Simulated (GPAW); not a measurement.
Runs of GPAW 26.7.0 on GaSb. Symmetry: F-43m, No. 216, cubic system. Conventional cell: a = 6.118 Å, b = 6.118 Å, c = 6.118 Å, α = 90.00°, β = 90.00°, γ = 90.00°. Around Sb (site symmetry -43m) lie 4 Ga at 2.65 Å. Ga (site symmetry -43m) is surrounded by 4 Sb at 2.65 Å. 

```csv
task,level,potentials or basis,cell,band path,band points,eigensolver,gap on the mesh (eV),pressure (GPa)
band structure,PBEsol,"PAW data sets generated in the run's folder for this functional, pw",as given,"GXWKGLUWLK,UX",80,-,-,-0.1
band structure,PBE,"GPAW PAW data sets (gpaw-data 1.2.1), pw",as given,"GXWKGLUWLK,UX",80,-,0.09,2.3
band structure,r2SCAN,"GPAW PAW data sets (gpaw-data 1.2.1), pw",as given,"GXWKGLUWLK,UX",80,-,(c),0.2
single point,PBE,"GPAW PAW data sets (gpaw-data 1.2.1), pw",strain = 0.02,-,-,-,0.09,(b)
band structure,RPBE,"the program's PAW data sets (release 1.2.1) made for this functional, pw",as given,"GXWKGLUWLK,UX",80,-,0.19,4.0
band structure,revPBE,"the program's PAW data sets (release 1.2.1) made for this functional, pw",as given,"GXWKGLUWLK,UX",80,-,(a),3.5
band structure,BLYP,"PAW data sets generated in the run's folder for this functional, pw",as given,"GXWKGLUWLK,UX",80,davidson,-,5.2
band structure,LDA,"the program's PAW data sets (release 1.2.1) made for this functional, pw",as given,"GXWKGLUWLK,UX",80,-,-,(d)
```

Alike in all rows: no spin polarisation; k mesh 8 × 8 × 8; cutoff (eV) 600; smearing fermi-dirac 0.05 eV.

Question: Fill in the values left out.

Answer: (a) 0.16; (b) 2.4; (c) 0.51; (d) -1.8.

Caveats: spin-orbit coupling is left out, which moves the levels of the heavy elements; the PAW data sets were made with another functional, which shifts forces and pressure a little (some runs); the density grid can change from cell to cell, which puts small steps into energies and stress (some runs).

A k mesh can miss the band edges, and the runs leave out spin-orbit coupling on Ga, Sb.

Time and hardware: 8 timed runs behind this (inputs of 2 atoms) needed 50 s to 3.5 min of wall time each (median 53 s), on one thread of Arm Neoverse V1. Of these: PBE single point, 50 s; LDA band structure, 52 s; RPBE band structure, 52 s; revPBE band structure, 53 s; BLYP band structure, 61 s; r2SCAN band structure, 3.5 min. This isn't a like-for-like benchmark. The hosts were shared with other jobs.
